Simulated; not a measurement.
Runs of the program on MgS. Symmetry: P6_3mc, No. 186, hexagonal system. Conventional cell: a = 4.035 Å, b = 4.035 Å, c = 6.432 Å, α = 90.00°, β = 90.00°, γ = 120.00°. S (site symmetry 3m) is surrounded by 4 Mg at 2.45 to 2.47 Å. Around Mg (site symmetry 3m) lie 4 S at 2.45 to 2.47 Å. The cell comes from a database or a generator and needn't be the stable form of this composition.

| task | level | potentials or basis | k mesh | cutoff (eV) | smearing | basis error allowed | mesh quality | gap on the mesh (eV) | pressure (GPa) | largest force (eV/Å) |
| --- | --- | --- | --- | --- | --- | --- | --- | --- | --- | --- |
| single point | PBE | all-electron LAPW, scalar-relativistic | 5 × 5 × 2 | 191 | fermi-dirac 0.03 eV | 0.002 eV/atom | coarse | 3.44 | 1.1 | 0.05 |
| phonons | PBE | all-electron LAPW, scalar-relativistic | 8 × 8 × 4 | 204 | fermi-dirac 0.05 eV | 0.002 eV/atom | not flagged | 3.44 | - | 0.05 |
| band structure | LDA | all-electron LAPW, scalar-relativistic | 8 × 8 × 4 | 192 | fermi-dirac 0.05 eV | 0.002 eV/atom | not flagged | 3.15 | -2.1 | 0.05 |
| band structure | r2SCAN | all-electron LAPW, scalar-relativistic | 8 × 8 × 4 | 191 | fermi-dirac 0.05 eV | 0.002 eV/atom | not flagged | 4.12 | (a) | 0.05 |
| dielectric tensor | PBE | all-electron PAW datasets made for the crystal | 8 × 8 × 4 | 220 | fixed | - | not flagged | 3.44 | - | - |
| band structure | PBEsol | all-electron LAPW, scalar-relativistic | 8 × 8 × 4 | 192 | fermi-dirac 0.05 eV | 0.002 eV/atom | not flagged | 3.27 | (b) | 0.04 |
| band structure | PBE | all-electron LAPW, scalar-relativistic | 8 × 8 × 4 | 191 | fermi-dirac 0.05 eV | 0.002 eV/atom | not flagged | 3.44 | 1.1 | 0.05 |

Alike in all rows: no spin polarisation; cell as given.

Estimate the missing entries.

(a) 0.0; (b) -0.3.

Caveats: some runs use coarse meshes.

The runs don't all hold the same shells in valence.

Time and hardware: 7 timed runs behind this took 3.5 s to 1.9 min of wall time each (median 12 s), on 2 threads of Intel Xeon at 2.7 GHz. Of these: PBE single point (4 atoms), 3.5 s; PBEsol band structure (4 atoms), 11 s; LDA band structure (4 atoms), 11 s; PBE band structure (4 atoms), 12 s; r2SCAN band structure (4 atoms), 14 s; PBE phonon run, 99 s. Launch command: `dft run input.yaml --threads 2 --pin off --max-ram 6144MiB --backend cpu --events-out ev --progress --plain --runs-dir out`. Each time covers all that its run computed. The hosts were shared, and the program was a development build.
